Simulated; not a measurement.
# Hf3Ge: the cost of one run

Computed with an electronic-structure code (DFT PBE, scalar-relativistic, plane waves, PAW, unless a step's input says otherwise).

**1. Starting point**

Symmetry: I4/mmm, No. 139, tetragonal system. The conventional cell has a = 4.188 Å, b = 4.188 Å, c = 9.276 Å, α = 90.00°, β = 90.00°, γ = 90.00°. Hf (site symmetry -4m2) has 8 Hf at 2.96 to 3.12 Å and 4 Ge at 3.12 Å as nearest neighbours. Hf (site symmetry 4/mmm) has 4 Ge at 2.96 Å and 8 Hf at 3.12 Å as nearest neighbours. Ge (site symmetry 4/mmm) has 12 Hf at 2.96 to 3.12 Å as nearest neighbours.

As a file:

```xyz
4
Lattice="-2.0940 2.0940 4.6381 2.0940 -2.0940 4.6381 2.0940 2.0940 -4.6381" Properties=species:S:1:pos:R:3 pbc="T T T"
Hf    0.0000    2.0940    2.3190
Hf    2.0940    0.0000    2.3190
Hf    0.0000    0.0000    4.6381
Ge    0.0000    0.0000    0.0000
```

(A quick probe on a coarse mesh, which set the mesh and smearing, is not shown.)

**3. Full relaxation**

input.yaml reads:

```yaml
crystal:
  lattice:
    - [-2.093974, 2.093974, 4.63807]
    - [2.093974, -2.093974, 4.63807]
    - [2.093974, 2.093974, -4.63807]
  atoms:
    - { symbol: Hf, position: [0.75, 0.25, 0.5] }
    - { symbol: Hf, position: [0.25, 0.75, 0.5] }
    - { symbol: Hf, position: [0.5, 0.5, 0.0] }
    - { symbol: Ge, position: [0.0, 0.0, 0.0] }
basis:
  ecutwfc: 420
kpoints:
  mp_grid: { grid: [16, 16, 16] }
hamiltonian:
  xc: pbe
scf:
  occupations: { method: gaussian, width: 0.1 }
output:
  forces: true
  stress: true
  eigenvalues: true
relax:
  adjacent_minimum: "off"
  f_tol: 0.01
  max_steps: 80
  cell: { stress_tol: 0.05 }
```

Command:

```sh
> dft run input.yaml --threads 1 --pin off --max-ram 2560MiB --backend cpu --events-out ev --progress --plain --runs-dir out
```

**Question.** How long does this run take on 1 thread of Arm Neoverse V1, shared host, and how much memory does it need?

About 7 min, with a peak of 1.2 GiB.
